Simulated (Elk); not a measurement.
**Ag: a single-point run**

Wanted: a converged single-point run for Ag, and a check of what comes out.

Program: Elk 11.2.3 with local patches. Level of theory: DFT, Wu-Cohen GGA, all-electron APW+lo, Dirac cores, scalar-relativistic bands. These are calculated values, not measurements.

1 further run of the same task is left out (it didn't finish).

**1. The starting structure**

Symmetry: P6_3/mmc, No. 194, hexagonal system. The conventional cell has a = 2.903 Å, b = 2.903 Å, c = 4.670 Å, α = 90.00°, β = 90.00°, γ = 120.00°. Around Ag (site symmetry -6m2) lie 12 Ag at 2.87 to 2.90 Å.

Coordinates:

```cif
data_structure
_symmetry_space_group_name_H-M 'P6_3/mmc'
_symmetry_Int_Tables_number 194
_cell_length_a 2.9027
_cell_length_b 2.9027
_cell_length_c 4.6701
_cell_angle_alpha 90.000
_cell_angle_beta 90.000
_cell_angle_gamma 120.000
_cell_volume 34.08
loop_
_atom_site_label
_atom_site_type_symbol
_atom_site_symmetry_multiplicity
_atom_site_Wyckoff_symbol
_atom_site_fract_x
_atom_site_fract_y
_atom_site_fract_z
_atom_site_occupancy
Ag1 Ag 2 c 0.33333 0.66667 0.25000 1
```

**2. Running it**

Input file elk.in:

```
tasks
  0
  110
  115
  10
  21

xctype
  26

rgkmax
  7.5

gmaxvr
  12

lmaxapw
  10

lmaxo
  8

lmaxi
  2

nrmtscf
  2

nempty
  12

epspot
  1e-06

epsengy
  0.0001

maxscl
  100

swidth
  0.008

stype
  3

lradstp
  4

mixtype
  1

hmaxvr
  6

nxlo
  2

tforce
  .true.

sppath
  './'

avec
  5.48528119527 0.00000000000 0.00000000000
  -2.74264059762 4.75039286201 0.00000000000
  0.00000000000 0.00000000000 8.82522146785

atoms
  1
  'Ag.in'
  2
  0.333333333333 0.666666666667 0.250000000000   0.000 0.000 0.000
  0.666666666667 0.333333333333 0.750000000000   0.000 0.000 0.000

ngridk
  1 1 1

wplot
  120 100 1
  -0.55 0.3

plot1d
  9 30
  0.0000000000 0.0000000000 0.0000000000
  0.5000000000 0.0000000000 0.0000000000
  0.3333333333 0.3333333333 0.0000000000
  0.0000000000 0.0000000000 0.0000000000
  0.0000000000 0.0000000000 0.5000000000
  0.5000000000 0.0000000000 0.5000000000
  0.3333333333 0.3333333333 0.5000000000
  0.0000000000 0.0000000000 0.5000000000
  0.5000000000 0.0000000000 0.5000000000
```

The species files are Elk's own, with the muffin-tin radius (rmt) typed in their fifth line:

```
Ag.in: 0.291730E-06    2.5200    45.2731    600    : rminsp, rmt, rmaxsp, nrmt
```

Started as:

```sh
OMP_NUM_THREADS=1 elk
```

What happens when this is run?

The program finished normally, with warnings (gndstate). Convergence says nothing about whether the input makes sense.

Band dispersion is ignored when only one k-point is used.

In general: use a mesh suited to the cell.

Time and hardware: of two timed runs behind this (inputs of 2 atoms), the shorter took 12 s of wall time and the longer 72 s, on one thread of Arm Neoverse V1. The hosts were shared with other jobs.
